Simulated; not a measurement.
SrFeO3:

```
Sr Fe O
1.0
     3.82881    0.00000    0.00000
     0.00000    3.82881    0.00000
     0.00000    0.00000    3.82881
Sr Fe O
1 1 3
Direct
  0.00000 0.00000 0.00000
  0.50000 0.50000 0.50000
  0.50000 0.50000 0.00000
  0.50000 0.00000 0.50000
  0.00000 0.50000 0.50000
```

The cell is a database's computed one.

Base run:

| Item | Value |
| --- | --- |
| Program | unnamed code |
| Functional | revPBE |
| Potentials or basis | built-in PAW |
| Cutoff | 420 eV (not typed: the program's choice for these potentials) |
| k mesh | 5 × 5 × 5 |
| Occupations | fermi-dirac, width 0.05 eV |
| Spin | collinear spin, ferromagnetic start |
| Starting moments | [0.0, 3.0, 0.0, 0.0, 0.0] μB |

Its results: band gap on the k mesh none (metal or under the smearing width); pressure 4.0 GPa; net moment 3.11 μB per cell; site moments Sr +0.01; Fe +2.47; O +0.11 μB.

After a change of settings the same cell gave: band gap on the k mesh none (metal or under the smearing width); pressure -0.7 GPa; net moment 3.80 μB per cell; site moments Sr +0.00; Fe +3.12; O +0.13 μB. Which change was it?
A. functional from revPBE to BLYP
B. functional from revPBE to PBEsol; hubbard terms from none to Fe d U = 8 eV; hubbard projectors from none to ortho-atomic (the default)
C. functional from revPBE to PBEsol
D. functional from revPBE to r2SCAN; cutoff from 420 eV (not typed: the program's choice for these potentials) to 500 eV (not typed: the program's choice for these potentials)

D.

Caveats: a cell with one magnetic atom can't hold antiferromagnetic order, which such compounds often take; semilocal functionals often make such compounds metallic where correlation or magnetic order opens a gap, which also shifts bond lengths; the PAW data sets come from PBE, with cores solved anew for the run's functional, which leaves a small shift of forces and pressure; the magnetic or orbital state may not be the lowest (some runs).

Wall times with 5 atoms in the input: PBEsol single point, 2.1 s; BLYP band structure, 6.4 s; revPBE band structure, 8.8 s; PBEsol+U single point (6 runs), 3.2 to 28 s each; r2SCAN band structure, 13 s. They ran on 2 threads of Intel Xeon Platinum 8259CL (Skylake/Cascade Lake). Launch command: `dft run input.yaml --threads 2 --pin off --max-ram 5632MiB --backend cpu --events-out ev --progress --plain --runs-dir out`. This isn't a like-for-like benchmark. The hosts were shared, and the program was a development build.
